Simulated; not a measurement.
# Point defect: Cu interstitial in BN

The calculation used DFT PBE+D3(BJ), scalar-relativistic, plane waves, PAW. (420 eV cutoff, 2×2×2 k-mesh, shifted by half a step, Gaussian smearing of 0.01 eV, collinear spin)

Host crystal, relaxed:

```
CELL_PARAMETERS angstrom
1.25306 0.72345 3.29488
-1.25306 0.72345 3.29488
0.00000 -1.44691 3.29488
ATOMIC_POSITIONS crystal
B 0.99970 0.99970 0.99970
N 0.33274 0.33274 0.33274
```

Supercell of 32 atoms, rows in host cell vectors: -1 3 -1; -1 -1 3; 3 -1 -1. Atoms relax at the host's cell from a start displaced at random by 0.06 Å near the defect, so other minima may exist. The cell is small, so energies carry finite-size errors of tenths of an eV. The host's Kohn–Sham gap is 4.16 eV. Atoms are taken from and returned to the elements' standard states. Charged cells are corrected for image charges with the computed static dielectric tensor (mean 5.4) and aligned with the host's potential at far atoms (alignment terms reach 0.79 eV). No band-filling term is added, and the Fermi level counts from the host's valence band top.

Starting moments were lost in some runs.

Defect: Cu interstitial set at (0.438, 0.500, 0.625) of the host cell. In charges +1, 0 some atom moved by up to 0.6 Å, so the relaxed defect can differ in kind from the start. Before relaxation its nearest neighbours are 1 N at 1.88 Å, 1 N at 1.89 Å, 1 B at 1.92 Å, 1 B at 2.02 Å, 1 N at 2.08 Å, 1 N at 2.18 Å, 1 B at 2.21 Å, 1 B at 2.22 Å.

```tsv
charge	E_f at the valence band top (eV)	over the neutral state (eV)	moment (μB)	largest move (Å)	atoms near the site
+1	1.32	-3.37	0.00	0.56	1 N at 1.95 Å, 1 N at 2.06 Å, 1 B at 2.22 Å, 2 B at 2.23 Å, 2 N at 2.40 Å, 1 B at 2.50 Å, 2 B at 2.51 Å
0	4.69	0.00	1.00	0.62	1 B at 2.04 Å, 1 N at 2.04 Å, 1 B at 2.20 Å, 1 B at 2.21 Å, 2 N at 2.39 Å, 2 B at 2.62 Å
```

Among the charges computed the stable one is +1 at the valence band top, changing to 0 at 3.37 eV. Other sites of the defect weren't tried.

Wall time of the runs, where recorded: PBE+D3(BJ) single point (32 atoms), 1.3 s on 4 threads of Intel Xeon Platinum 8259CL (Skylake/Cascade Lake); PBE+D3(BJ) relaxation (2 runs, 33 atoms), 3 to 3.8 min each on 4 threads of Arm Neoverse V1. Launch command: `dft run input.yaml --threads 4 --pin off --max-ram 10240MiB --backend cpu --events-out ev --progress --plain --runs-dir out`. Each time covers all that its run computed. The machines were shared with other jobs. The program was a development build.
